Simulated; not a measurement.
## Na2CS3: what a change does to the field gradients

Base: a computed structure from the Materials Project (it need not be an observed phase) whose atoms were relaxed with r2SCAN, the cell held.

```yaml
crystal:
  lattice:
    - [5.08214, -3.19754, 0.00000]
    - [5.08214, 3.19754, 0.00000]
    - [-2.55426, 0.00000, 8.24193]
  atoms:
    - { symbol: Na, position: [0.42394, 0.83308, 0.60791] }
    - { symbol: Na, position: [0.16692, 0.57606, 0.89209] }
    - { symbol: Na, position: [0.83308, 0.42394, 0.10791] }
    - { symbol: Na, position: [0.57606, 0.16692, 0.39209] }
    - { symbol: C, position: [0.90497, 0.09503, 0.75000] }
    - { symbol: C, position: [0.09503, 0.90497, 0.25000] }
    - { symbol: S, position: [0.63551, 0.36449, 0.75000] }
    - { symbol: S, position: [0.36449, 0.63551, 0.25000] }
    - { symbol: S, position: [0.91056, 0.82775, 0.61572] }
    - { symbol: S, position: [0.17225, 0.08944, 0.88428] }
    - { symbol: S, position: [0.08944, 0.17225, 0.38428] }
    - { symbol: S, position: [0.82775, 0.91056, 0.11572] }
```

Atom numbers follow the list; atoms alike are taken as one site, whose name carries the number of the first.

Method: Kohn–Sham DFT, r2SCAN, plane waves and PAW, scalar-relativistic, 500 eV cutoff, Γ-centred 5×5×4 k-points, Fermi–Dirac smearing 0.02 eV.

(1) Variant: atom 2 (Na) moved by 0.10 Å along (0.013, 0.092, 0.038) Å. What happens to the gradients (10²¹ V/m²)?

## Answers

(1) 

```tsv
site	atoms	V_zz base	η base	V_zz variant	η variant
Na1	1	0.47	0.73	0.46	0.75
Na2	2	0.47	0.73	0.49	0.62
Na3	3	0.47	0.73	0.46	0.72
Na4	4	0.47	0.73	0.47	0.72
C5	5	3.38	0.08	3.38	0.07
C6	6	3.38	0.08	3.39	0.08
S7	7	18.95	0.83	18.94	0.84
S8	8	18.95	0.83	18.97	0.84
S9	9	18.72	0.81	18.73	0.80
S10	10	18.72	0.81	18.69	0.81
S11	11	18.72	0.81	18.73	0.81
S12	12	18.72	0.81	18.80	0.80
```

The largest change of V_zz is on S12, from 18.72 to 18.80. The number of symmetry-distinct sites goes from 4 to 12.

Of two timed runs behind this (inputs of 12 atoms), the shorter needed 49 s of wall time and the longer 57 s, on 4 threads of Arm Neoverse V1. Launch command: `dft run input.yaml --threads 4 --pin off --max-ram 8192MiB --backend cpu --events-out ev --progress --plain --runs-dir out`. The hosts were shared, so the times are rough. The program was a development build.
